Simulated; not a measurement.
## Calculated ⁹¹Zr NMR of the central transition for ZrSe₃

Cell: an entry of the Crystallography Open Database (COD), ions relaxed with PBE at fixed cell.

```xyz
8
Lattice="5.4100 0.0000 0.0000 0.0000 3.7700 0.0000 -1.2335 0.0000 9.3691" Properties=species:S:1:pos:R:3 pbc="T T T"
Zr    3.4424    0.9425    3.2069
Zr    0.7342    2.8275    6.1622
Se    4.6063    2.8275    1.5609
Se   -0.4297    0.9425    7.8082
Se    2.2281    2.8275    1.6271
Se    1.9484    0.9425    7.7420
Se    3.4436    2.8275    5.2004
Se    0.7330    0.9425    4.1688
```

Sites (sets of like atoms) are named by element and the number of their first atom in this list.

The numbers come from a DFT calculation (PBE, plane waves and PAW, scalar-relativistic, 420 eV cutoff, Γ-centred 8×12×5 k-points, Fermi–Dirac smearing 0.02 eV).

⁹¹Zr has I = 5/2 and Q = -176.0 mb (Pyykkö 2018); at 16.4 T its Larmor frequency is ν₀ = 65.2 MHz. Only the quadrupole interaction is simulated: positions count from each site's isotropic chemical shift, and J coupling is left out, as are shift anisotropy and dipolar coupling, which fast spinning averages.

Simulated pattern of one Zr site (fast magic-angle spinning, Gaussian broadening 0.02 kHz):

| offset (kHz) | height |
| --- | --- |
| -0.4550 | 0 |
| -0.4395 | 2 |
| -0.4240 | 7 |
| -0.4085 | 11 |
| -0.3930 | 18 |
| -0.3775 | 20 |
| -0.3620 | 21 |
| -0.3466 | 22 |
| -0.3311 | 23 |
| -0.3156 | 25 |
| -0.3001 | 26 |
| -0.2846 | 28 |
| -0.2691 | 31 |
| -0.2537 | 38 |
| -0.2382 | 67 |
| -0.2227 | 100 |
| -0.2072 | 97 |
| -0.1917 | 95 |
| -0.1762 | 82 |
| -0.1607 | 64 |
| -0.1453 | 55 |
| -0.1298 | 49 |
| -0.1143 | 44 |
| -0.0988 | 41 |
| -0.0833 | 38 |
| -0.0678 | 36 |
| -0.0524 | 34 |
| -0.0369 | 32 |
| -0.0214 | 30 |
| -0.0059 | 20 |
| 0.0096 | 4 |
| 0.0251 | 0 |

Question: Which |C_Q| and η does the pattern imply?

Answer: The pattern spans 0.430 kHz before broadening and its centre of gravity is at -0.191 kHz, which fixes P_Q; the places of the horns and steps fix η. That gives P_Q = 1.44 MHz, |C_Q| = 1.29 MHz and η = 0.84. The sign of C_Q can't be read from the pattern.

Without spin–orbit coupling (the program notes it for Zr) the gradients can shift by some per cent, and by up to a factor of two, as the program warns. With a gap of 0.2 eV on this mesh, the gradients can still move by some per cent as the k-mesh gets denser.

The relaxation (5 steps) took 7.1 min of wall time (7.1 min of CPU time) and 1.7 GiB at its peak, on 1 thread of Arm Neoverse V2 (aarch64; 8 cores open to the job, memory cap 3.0 GiB, no GPU), a shared host with a load of 0.7 a core.
